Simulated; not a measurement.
A first try at a charge-density difference against the sublattices of SnI2, space group P4_2/mnm, using the program, Python API.

`sni2.py`
```python
"""Density of SnI2 less that of its sublattices."""

import dft as az
import numpy as np

VECTORS = np.array([
    [7.583879, 0.0, 0.0],
    [0.0, 7.583879, 0.0],
    [0.0, 0.0, 4.619458],
])
SITES = [
    ("Sn", [0.0, 0.0, 0.0]),
    ("Sn", [0.5, 0.5, 0.5]),
    ("I", [0.295975, 0.295975, 0.0]),
    ("I", [0.704025, 0.704025, 0.0]),
    ("I", [0.795975, 0.204025, 0.5]),
    ("I", [0.204025, 0.795975, 0.5]),
]


def make_crystal(cell):
    crystal = az.Crystal(lattice=az.Lattice.of(cell))
    for symbol, position in SITES:
        crystal = crystal.atom(symbol, position)
    return crystal


def main() -> None:
    # same cell, cutoff and mesh for the crystal and its parts
    def solve(crystal):
        return (
            crystal.calculation()
            .occupations("cold", width=0.1)
            .functional("PBEsol")
            .scf(max_iterations=3)
            .basis(460, grid_basis="typed")
            .kpoints(4, 4, 4)
            .density()
            .run(threads=1)
        )


    whole = solve(make_crystal(VECTORS))
    difference = whole.density().channels[0].density_e_per_ang3.copy()
    binding = whole.report["free_energy_ev"]
    for element in ["Sn", "I"]:
        part = az.Crystal(lattice=az.Lattice.of(VECTORS))
        for symbol, position in SITES:
            if symbol == element:
                part = part.atom(symbol, position)
        alone = solve(part)
        difference -= alone.density().channels[0].density_e_per_ang3
        binding -= alone.report["free_energy_ev"]
        print(f"{element} sublattice: {alone.report['n_electrons']:g} electrons, {alone.report['n_iterations']} iterations")

    voxel = abs(np.linalg.det(VECTORS)) / difference.size
    print(f"energy of the crystal less its unpolarised sublattices: {binding / len(SITES):.4f} eV/atom")
    print(f"net charge of the difference {difference.sum() * voxel:.5f} e, charge rearranged {0.5 * np.abs(difference).sum() * voxel:.3f} e")
    print(f"extremes {difference.min():.4f} and {difference.max():.4f} e/A^3")
    for (symbol, position) in SITES:
        index = tuple(int(round(p * n)) % n for p, n in zip(position, difference.shape))
        print(f"  change of the pseudo-density at the grid point nearest {symbol}: {difference[index]:+.4f} e/A^3")


if __name__ == "__main__":
    main()
```

Running `python sni2.py` prints:
```text
Traceback (most recent call last):
  File "sni2.py", line 66, in <module>
    main()
    ~~~~^^
  File "sni2.py", line 43, in main
    whole = solve(make_crystal(VECTORS))
  File "sni2.py", line 39, in solve
    .run(threads=1)
     ~~~^^^^^^^^^^^
  ...
dft.NonConvergedError: did not converge after 3 iterations: dr2 = 1.97e-4 (threshold 1.00e-7), under the density mixer `msr1`, which `scf.mixing.algorithm: auto` chose by the deck's other keys (type `scf.mixing.algorithm: msr1` to keep it); raise `scf.max_iter`, which need not help a stalled SCF, or adjust the mixing (`scf.mixing`) or, under a smearing, its width (`scf.occupations.width`, in either direction: another width is another result); this SCF holds its density and magnetisation to the symmetry operations that it keeps, and cannot end on a state that breaks one of them: if the state sought breaks one, re-run with `crystal.symmetry.detect: false`, without `crystal.symmetry.time_reversal: true`, on a non-collinear deck whose state breaks time reversal, with `crystal.symmetry.time_reversal: false` beside it (there exact exchange or a DFT+U term alone can polarise the run; a magnetic state wants starting moments), where the deck allows it (that run may end on another state, and need not converge either) — the other mixer that `auto` picks from is left to try (`scf.mixing.algorithm: broyden`); it can need more iterations, either can converge an SCF that the other leaves [...]
```
(Library frames cut from the traceback.)

What is wrong, and how is it mended?

The fault: the SCF is allowed too few iterations. Mended:

```diff
--- before
+++ after
@@ -34,3 +34,2 @@
             .functional("PBEsol")
-            .scf(max_iterations=3)
             .basis(460, grid_basis="typed")
```

With that change:

`python sni2.py` gives:
```text
Sn sublattice: 28 electrons, 9 iterations
I sublattice: 68 electrons, 7 iterations
energy of the crystal less its unpolarised sublattices: -2.2444 eV/atom
net charge of the difference 0.00000 e, charge rearranged 0.879 e
extremes -0.0461 and 0.0405 e/A^3
  change of the pseudo-density at the grid point nearest Sn: -0.0461 e/A^3
  change of the pseudo-density at the grid point nearest Sn: -0.0461 e/A^3
  change of the pseudo-density at the grid point nearest I: +0.0315 e/A^3
  change of the pseudo-density at the grid point nearest I: +0.0315 e/A^3
  change of the pseudo-density at the grid point nearest I: +0.0315 e/A^3
  change of the pseudo-density at the grid point nearest I: +0.0315 e/A^3
```

Reading the output:
- The fields are valence quantities on the plane-wave grid; their values near the nuclei depend on the potentials.
- The structure comes from a database of computed cells and needn't be a stable or known phase.
- Charge moved counts every rearrangement, bonding and polarisation too, and is no transfer between atoms; the bare sublattices are artificial references. Values near the nuclei depend on the potentials.
- Run time: 28 s on 1 thread of Arm Neoverse V2 (shared host), peak memory 0.63 GiB.
